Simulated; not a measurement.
**Sr$_{2}$RuO$_{4}$: the lowest state among those tried**

We look at Sr$_{2}$RuO$_{4}$: a measured crystal structure (space group I4/mmm), with 7 atoms per cell. Source: COD entry 1542588; it may be a high-temperature, high-pressure or metastable form.

```xyz
7
Lattice="-1.9355 1.9355 6.3510 1.9355 -1.9355 6.3510 1.9355 1.9355 -6.3510" Properties=species:S:1:pos:R:3 pbc="T T T"
Sr    0.0000    0.0000    4.4940
Sr    0.0000    0.0000    8.2080
Ru    0.0000    0.0000    0.0000
O     0.0000    1.9355    0.0000
O     1.9355    0.0000    0.0000
O     0.0000    0.0000    2.0704
O     0.0000    0.0000   10.6316
```

Numbers behind element symbols give the atom's place in this list.

Method: DFT, LDA, PAW, plane waves, scalar-relativistic.

| Setting | Value |
| --- | --- |
| Plane-wave cutoff | 420 eV |
| k-point mesh | 5×5×7 (Γ-centred) |
| Occupations | Fermi–Dirac smearing, 0.05 eV |
| Valence electrons | 60 |

With one magnetic atom in the cell its copies can only be parallel; orders in a larger cell may lie lower.

The mesh has less symmetry than the lattice, which lowers the symmetry of the run.

Only collinear orders within this cell were tried; the true ground state may need a larger cell.

Which state comes out lowest among 9 converged runs with various starts and settings? Give the order, the site moments and the gap.

Non-magnetic, no gap on the k-mesh.

The run behind this (7 atoms in its input) took 17 s of wall time on 2 threads (processor not recorded). The program was a development build.
